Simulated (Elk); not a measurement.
Bi: equation of state with LDA

The system is Bi.

```xyz
2
Lattice="3.4886 -3.1326 0.0000 3.4886 3.1326 0.0000 -1.2602 0.0000 3.1136" Properties=species:S:1:pos:R:3 pbc="T T T"
Bi    4.1738    0.0000    2.6695
Bi    1.5432    0.0000    0.4440
```

This isn't the form of Bi at room conditions, which is rhombohedral.

```yaml
Program: Elk 11.2.3 (patched build)
Task: equation of state
Functional: LDA
Potentials_or_basis: APW+lo converged
rgkmax: 10
k_mesh: 6 × 6 × 9
Occupations: fermi-dirac, width 0.05 eV
Spin: no spin polarisation
Muffin-tin_radii: Bi 2.8 bohr
gmaxvr: 20
lmaxapw: 10
lmaxo: 10
nrmtscf: 1.5
nxlo: 2
lorbcnd: yes
nempty: 8
epspot: 1e-06
epsengy: 1e-05
maxscl: 120
tforce: yes
```

```
Equilibrium volume                        : 31.67 Å³/atom (rough: see the caveat)
Bulk modulus at fixed shape and positions : 59 GPa (rough)
```

Energy against volume, from the lowest point:
```tsv
volume (Å³/atom)	energy (meV/atom)
31.984	0.00
32.665	4.89
33.345	14.28
34.026	27.65
34.706	44.59
35.387	64.66
36.067	87.46
```

All runs of the series together: 21 min on 2 threads of Intel(R) Xeon(R) Platinum 8488C (Sapphire Rapids), with other jobs on the host.

Caveat: the minimum lies near or beyond the end of the volumes run; the cell was scaled at fixed shape and fractional positions, which overstates the stiffness of a crystal with free parameters, most of all of layers and chains.
